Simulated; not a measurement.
# BAsO4 (I-4): the band gap by level of theory

All numbers come from an electronic-structure code. No magnetic order and no zero-point or thermal motion.

BAsO4 (started from an entry of an open crystallographic database), relaxed with r2SCAN. Space group I-4 (No. 82), tetragonal; a = 4.485 Å, c = 6.813 Å in the conventional setting, 11.42 Å³ an atom. Around B lie 4 O at 1.47 Å; around As lie 4 O at 1.69 Å; around O lie 1 B at 1.47 Å and 1 As at 1.69 Å.

```xyz
6
Lattice="-2.2426 2.2426 3.4066 2.2426 -2.2426 3.4066 2.2426 2.2426 -3.4066" Properties=species:S:1:pos:R:3 pbc="T T T"
B     0.0000    2.2426    1.7033
As    0.0000    0.0000    0.0000
O     0.7085    1.2354    0.9030
O    -1.0071    1.5341    2.5037
O     1.5341    1.0071    4.3096
O     3.2497    0.7085   -0.9030
```

Band edges at fixed r2SCAN geometry:
```tsv
level	k mesh	gap (eV)	kind	edges	least direct gap (eV)
LDA	8×8×8	4.69	indirect	N → Γ	5.19
PBE	8×8×8	4.86	indirect	N → Γ	5.34
PBE+SOC	8×8×8	4.86	indirect	N → Γ	5.34
r2SCAN	8×8×8	5.52	indirect	N → Γ	6.00
r2SCANh	4×4×4	6.52	indirect	N → Γ	6.99
HSE06	4×4×4	6.86	indirect	N → Γ	7.30
DDH-PBE0	4×4×4	8.59	indirect	N → Γ	9.00
PBE0	4×4×4	7.63	indirect	N → Γ	8.06
```
PBE: smearing of 0.02 eV; the others have fixed occupations.
Wave cutoffs: 420 eV, 500 eV (r2SCAN, r2SCANh).

HSE06 gives an indirect gap of 6.86 eV, from N to Γ; the least direct gap is 7.30 eV at Γ. Spin-orbit coupling changes the PBE gap by 0.00 eV, to 4.86 eV.

r2SCAN covers 33 % of the step from PBE to HSE06. Spin-orbit coupling moves the least or the direct gap by up to 0.01 eV, so it can be left out where a tenth of an eV counts. Among these functionals the gap stays indirect.

On the PBEsol cell (a = 4.513 Å, c = 6.797 Å), with PBEsol: All optical modes at Γ are real, from 205 to 943 cm⁻¹ without the longitudinal term; this says nothing of other wave vectors. With the long-range field the highest mode reaches 1090 cm⁻¹. The electronic dielectric tensor ε∞ is 3.03 along x and y, 3.11 along z. With the ions relaxed, ε⁰ is 5.4 along x and y, 6.4 along z. Born charges, averaged over directions: B +2.70, As +3.69, O -1.60 e.

Only the levels marked +SOC include spin-orbit coupling.

The meshes of the hybrids are coarse, so their gaps aren't converged to the digits shown.

Timing: 13 timed runs behind this took 5.1 s to 1.7 min of wall time each (median 40 s), on 2 threads of AMD EPYC 7R13 (Zen 3), plus one NVIDIA H100 GPU for 5 of the runs. Among them: LDA single point (6 atoms), 5.1 s on 2 threads; r2SCAN single point (6 atoms), 12 s on 2 threads; PBE relaxation (6 atoms), 40 s on 2 threads; r2SCANh single point (6 atoms), 40 s on one NVIDIA H100 GPU, with 2 threads; PBE0 single point (6 atoms), 63 s on one NVIDIA H100 GPU, with 2 threads; PBEsol phonon run, 92 s on 2 threads. Each time covers all that its run computed. The hosts were shared, and the program was a development build.
